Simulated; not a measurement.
## Si3Bi4O12: gradients before and after relaxing the atoms

Start: a COD entry.

Space group I-43d (No. 220); a = 10.3000 Å.

| site | Wyckoff | site symmetry | x | y | z |
| --- | --- | --- | --- | --- | --- |
| Si | 12a | -4.. | 0.3750 | 0.0000 | 0.2500 |
| Bi | 16c | .3. | 0.0857 | 0.0857 | 0.0857 |
| O | 48e | 1 | 0.0607 | 0.1335 | 0.2875 |

One atom of each set is listed; the run and its k-mesh use a cell of 38 atoms with edges of 8.92, 8.92, 8.92 Å.

Computed with an electronic-structure code: DFT, PBE, plane waves and PAW, scalar-relativistic, 420 eV cutoff, Γ-centred 4×4×4 k-points, Fermi–Dirac smearing 0.02 eV.

The largest force at the start is 0.79 eV/Å. Relaxing the ions at fixed cell moves them by 0.077 Å at most (atom 7, Bi) and 0.043 Å rms.

```csv
site,moved (Å),first shell before,first shell after,V_zz before (10²¹ V/m²),η before
Si,0.000,4 O at 1.63 Å,4 O at 1.64 Å,0.16,0.00
Bi,0.077,3 O at 2.15 Å; also 3 O at 2.62 Å,6 O at 2.21–2.57 Å,-37.6,0.00
O,0.032,"1 Si at 1.63 Å, 1 Bi at 2.15 Å, angle 139°; also 1 Bi at 2.62 Å","1 Si at 1.64 Å, 1 Bi at 2.21 Å, angle 137°; also 1 Bi at 2.57 Å",6.85,0.72
```

Task: What are V_zz and η after the relaxation?

Result: 

| site | V_zz after | η after | change of V_zz |
| --- | --- | --- | --- |
| Si | 0.61 | 0.00 | +0.45 |
| Bi | -29.0 | 0.00 | +8.61 |
| O | 6.50 | 0.89 | -0.35 |

The largest change of V_zz is on Bi, from -37.6 to -29.0. In per cent, |V_zz| changes by -23 on Bi, -5 on O (all sites that start above 0.5). Where |V_zz| stays above 0.1, η moves most on O, from 0.72 to 0.89.

Spin–orbit coupling is left out, which by the program's warning shifts gradients at and beside heavy atoms such as Bi by some per cent, and by up to a factor of two.

Of two timed runs behind this (inputs of 38 atoms), the shorter took 4.9 min of wall time and the longer 13 min, on one thread of Arm Neoverse N1. Launch command: `dft run input.yaml --threads 1 --pin off --max-ram 3072MiB --backend cpu --events-out ev --progress --plain --runs-dir out`. The hosts were shared, so the times are rough. The program was a development build.
